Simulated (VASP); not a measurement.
Wanted: the native input for a VASP 6.6.1 run.

```
Task                   : single point
Functional             : PBE
Potentials or basis    : VASP PAW PBE potentials, release 64 (Hg, Se)
Cutoff                 : 520 eV
k mesh                 : 6 × 6 × 2
Occupations            : fermi-dirac, width 0.05 eV
Spin                   : no spin polarisation
Dipole correction      : no
Further INCAR settings : ALGO = Fast; EDIFF = 1e-06; NBANDS = 36
```

The structure of HgSe lies in POSCAR:

```
HgSe
1.0
    3.7237613687     -2.1499193293      0.0013340183
    3.7237613687      2.1499193293      0.0013340183
   -0.0035577993      0.0000000000      9.8056427788
Hg Se
3 3
Direct
    0.3016483889      0.6983516111      0.0000000000
   -0.0001703782      0.3019863219      0.6666672249
    0.6980136781      1.0001703782      0.3333327751
    0.4864270777      0.5135729223      0.5000000000
    0.9998316355      0.4867658921      0.1666664304
    0.5132341079      0.0001683645      0.8333335696
```

Measurements of this composition are mostly on another form, of space group No. 216.

The input as run:

INCAR

```
SYSTEM = HgSe
  PREC = Accurate
  ENCUT = 520
  EDIFF = 1E-6
  ISMEAR = -1
  SIGMA = 0.05
  LREAL = .FALSE.
  LASPH = .TRUE.
  NELM = 100
  ALGO = Fast
  ISIF = 2
  LWAVE = .FALSE.
  LCHARG = .FALSE.
  GGA = PE
  NBANDS = 36
```

KPOINTS

```
regular mesh
0
G
  6 6 2
  0 0 0
```

Potentials or basis: VASP PAW PBE potentials, release 64 (Hg, Se).

The run is started by

```bash
$ cat potpaw_PBE.64/Hg/POTCAR potpaw_PBE.64/Se/POTCAR > POTCAR
$ mpirun -np 1 vasp_std > vasp.out
```

Results of the run:

```json
{
  "Pressure": "3.3 GPa",
  "Largest force": "0.234 eV/Å",
  "Band gap on the k mesh": "0.84 eV, indirect (least direct gap 0.88 eV)"
}
```

Caveat: spin-orbit coupling is left out, which moves the levels of the heavy elements.

Run time: 47 s on 1 thread of Intel(R) Xeon(R) Platinum 8488C (Sapphire Rapids), on a shared host, peak memory 0.3 GiB.
